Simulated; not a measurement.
# YSn3 under changes of volume

One of the cells (25.961 Å³/atom); the others are scaled copies at fixed shape and fractional positions:

```
CELL_PARAMETERS angstrom
4.70033 0.00000 0.00000
0.00000 4.70033 0.00000
0.00000 0.00000 4.70033
ATOMIC_POSITIONS crystal
Sn 0.00000 0.50000 0.50000
Sn 0.50000 0.00000 0.50000
Sn 0.50000 0.50000 0.00000
Y 0.00000 0.00000 0.00000
```

The cell is a database's computed one.

* Program: an electronic-structure code
* Functional: PBEsol
* Potentials or basis: built-in PAW
* Cutoff: 420 eV (not typed: the program's choice for these potentials)
* k mesh: 6 × 6 × 6
* Occupations: fermi-dirac, width 0.05 eV
* Spin: no spin polarisation

```csv
volume (Å³/atom),energy over the lowest point (meV/atom),pressure (GPa)
24.404,4.02,2.0
24.923,0.00,0.5
25.442,0.52,-0.8
25.961,?,?
26.480,13.02,-3.0
27.000,24.25,-3.9
27.519,38.40,-4.8
```

Q: What does the run at 25.961 Å³/atom give?

A: Energy over the lowest point 5.00 meV/atom; pressure -1.9 GPa.

Worked out: A Birch-Murnaghan fit of order 3 (a polynomial in V^(-2/3)) to the other rows has its minimum at 25.12 Å³/atom with B0 = V·E''(V) = 64 GPa and B' = 4.4. It gives 4.97 meV/atom at 25.961 Å³/atom, against the run's 5.00, and -dE/dV = -2.0 GPa, against -1.9.

Energies are extrapolated to zero smearing.

Caveats: the PAW data sets come from PBE, with cores solved anew for the run's functional, which leaves a small shift of forces and pressure.

Cost: 7 timed runs behind this (PBEsol single point; inputs of 4 atoms) took 2.1 to 3 s of wall time each (median 2.6 s), on one thread of Intel Xeon at 2.3 GHz. Launch command: `dft run input.yaml --threads 1 --pin off --max-ram 3584MiB --backend cpu --events-out ev --progress --plain --runs-dir out`. The hosts were shared with other jobs. The program was a development build.
